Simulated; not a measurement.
Sb: the effect of functional

Crystal: Sb.

```
Sb
1.0
    -1.57654    1.57654    2.71194
     1.57654   -1.57654    2.71194
     1.57654    1.57654   -2.71194
Sb
1
Direct
  0.00000 0.00000 0.00000
```

This isn't the form of Sb at room conditions, which is rhombohedral.

Alike in all runs:

| Quantity | Value |
| --- | --- |
| Program | unnamed code |
| Task | band structure |
| Potentials or basis | all-electron LAPW, scalar-relativistic |
| Basis error allowed | 0.001 eV/atom |
| k mesh | 12 × 12 × 12 |
| Occupations | fermi-dirac, width 0.05 eV |
| Spin | no spin polarisation |

```csv
functional,cutoff,pressure (GPa)
PBEsol,185 eV (chosen from the basis error),-1.3
LDA,186 eV (chosen from the basis error),-2.4
r2SCAN,185 eV (chosen from the basis error),?
```

Question: What does the run with functional r2SCAN give?

Answer: Pressure 1.2 GPa.

Wall times: LDA band structure, 8.7 s; PBEsol band structure, 9.2 s; r2SCAN band structure, 11 s. They ran on one thread of AMD EPYC 7R13 (Zen 3). The times give a sense of scale, and aren't a controlled comparison. The hosts were shared, and the program was a development build.
